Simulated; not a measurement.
Crystal: ZrPbO3.

```xyz
5
Lattice="4.1340 0.0000 0.0000 0.0000 2.9450 2.9485 0.0000 -2.9450 2.9485" Properties=species:S:1:pos:R:3 pbc="T T T"
Pb    0.0000    0.0000    0.0000
Zr    2.0670    0.0000    3.1313
O     0.0000    0.0000    3.0664
O     2.0670   -1.4136    1.6394
O     2.0670    1.4136    1.6394
```

Base run:

| Property | Result |
| --- | --- |
| Program | unnamed code |
| Functional | HSE06 |
| Potentials or basis | built-in PAW |
| Cutoff | 420 eV (not typed: the program's choice for these potentials) |
| k mesh | 4 × 4 × 4 |
| Occupations | fermi-dirac, width 0.05 eV |
| Spin | no spin polarisation |

Its results: band gap on the k mesh 3.42 eV, direct; pressure -0.6 GPa; largest force 1.019 eV/Å.

**Question.** The run is repeated on the same cell with these changes: functional from HSE06 to PBE0. What comes out?

**Answer.** Band gap on the k mesh 4.09 eV, direct; pressure -0.6 GPa; largest force 1.024 eV/Å.

Caveats: spin-orbit coupling is left out, which as a rule narrows the gap of such compounds by several tenths of an eV; the PAW data sets come from PBE, with cores solved anew for the run's functional, which leaves a small shift of forces and pressure; forces of over 1 eV/Å show positions far from the minimum, so gaps and moduli don't describe the material at rest; the thresholds are loose for stress.

Wall times with 5 atoms in the input: PBE0 band structure, 51 s; HSE06 band structure, 59 s. They ran on one NVIDIA H100 GPU, with 2 threads of AMD EPYC 7R13 (Zen 3). This isn't a like-for-like benchmark. The hosts were shared, and the program was a development build.
